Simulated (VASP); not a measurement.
A calculation with VASP 6.6.1 of RbVF3 (native input, structure from a POSCAR):

Contents of INCAR:

```
SYSTEM = RbVF3
  PREC = Accurate
  ENCUT = 550
  EDIFF = 1E-6
  ISMEAR = 0
  SIGMA = 0.05
  LREAL = .False.
  LASPH = .True.
  NELM = 150
  ALGO = Normal
  ISIF = 2
  LWAVE = .False.
  LCHARG = .False.
  ISPIN = 2
  MAGMOM = 0 2 0 0 0
  LORBIT = 11
  LMAXMIX = 4
  GGA = PE
  NBANDS = 34
```

The input KPOINTS:

```
Automatic mesh
0
Gamma
  7 7 7
  0 0 0
```

POSCAR

```
RbVF3
1.0
    4.1820000000      0.0000000000      0.0000000000
    0.0000000000      4.1820000000      0.0000000000
    0.0000000000      0.0000000000      4.1820000000
Rb V F
1 1 3
Cartesian
    0.0000000000      0.0000000000      0.0000000000
    2.0910000000      2.0910000000      2.0910000000
    2.0910000000      0.0000000000      2.0910000000
    0.0000000000      2.0910000000      2.0910000000
    2.0910000000      2.0910000000      0.0000000000
```

Potentials or basis: VASP PAW PBE potentials, release 64 (Rb_sv_GW, V_sv_GW, F_GW).

Command:

```bash
$ cat potpaw_PBE.64/Rb_sv_GW/POTCAR potpaw_PBE.64/V_sv_GW/POTCAR potpaw_PBE.64/F_GW/POTCAR > POTCAR
$ mpirun -np 1 vasp_std > vasp.out
```

Write the same calculation in another form: ASE script, structure from a POSCAR.

As run:

run.py

```python
from ase.calculators.vasp import Vasp
from ase.dft.bandgap import bandgap
from ase.io import read

atoms = read('POSCAR')
atoms.set_initial_magnetic_moments([0.0, 2.0, 0.0, 0.0, 0.0])
calc = Vasp(
    directory='calc',
    xc='pbe',
    pp='PBE',
    setups='gw',
    prec='Accurate',
    encut=550,
    ediff=1e-06,
    ismear=0,
    sigma=0.05,
    lreal=False,
    lasph=True,
    nelm=120,
    algo='Normal',
    isif=2,
    lwave=False,
    lcharg=True,
    ispin=2,
    lorbit=11,
    lmaxmix=4,
    lelf=True,
    lvhar=True,
    kpts=[7, 7, 7],
    gamma=True,
)
atoms.calc = calc

print('energy (eV):', atoms.get_potential_energy())
print('free energy (eV):', atoms.get_potential_energy(force_consistent=True))
print('forces (eV/A):')
print(atoms.get_forces())
print('stress (eV/A^3, Voigt):', atoms.get_stress())
print('Fermi level (eV):', calc.get_fermi_level())
print('moment (muB):', atoms.get_magnetic_moment())
print('site moments (muB):', atoms.get_magnetic_moments())
gap, top, bottom = bandgap(calc)
print('band gap (eV):', gap, 'from (spin, k, band)', top, 'to', bottom)
```

The input POSCAR:

```
RbVF3
1.0
    4.1820000000      0.0000000000      0.0000000000
    0.0000000000      4.1820000000      0.0000000000
    0.0000000000      0.0000000000      4.1820000000
Rb V F
1 1 3
Direct
    0.0000000000      0.0000000000      0.0000000000
    0.5000000000      0.5000000000      0.5000000000
    0.5000000000      0.0000000000      0.5000000000
    0.0000000000      0.5000000000      0.5000000000
    0.5000000000      0.5000000000      0.0000000000
```

Potentials or basis: VASP PAW PBE potentials, release 64 (Rb_sv_GW, V_sv_GW, F_GW).

Run with:

```console
$ python run.py
```

Both were run:

|  | native input, structure from a POSCAR | ASE script, structure from a POSCAR |
| --- | --- | --- |
| Band gap on the k mesh | 0.88 eV, indirect (least direct gap 1.22 eV) | 0.88 eV, indirect (least direct gap 1.22 eV) |
| Net moment | 3.00 μB per cell | 3.00 μB per cell |
| Site moments | Rb +0.01; V +2.42; F +0.02 μB | Rb +0.01; V +2.42; F +0.02 μB |
| Valence electrons inside the program's atomic spheres | Rb 7.79; V 10.71; F 5.84 | Rb 7.79; V 10.71; F 5.84 |

Keys that steer only the numerical path or the files written may differ.

Caveat: an odd mesh through Γ misses points on the zone boundary, where band edges often lie.

Run times: of two timed runs behind this (PBE single point; inputs of 5 atoms), the shorter took 51 s of wall time and the longer 52 s, on one MPI rank of Intel Xeon 6975P-C (Granite Rapids). The hosts were shared with other jobs, which can slow a run.
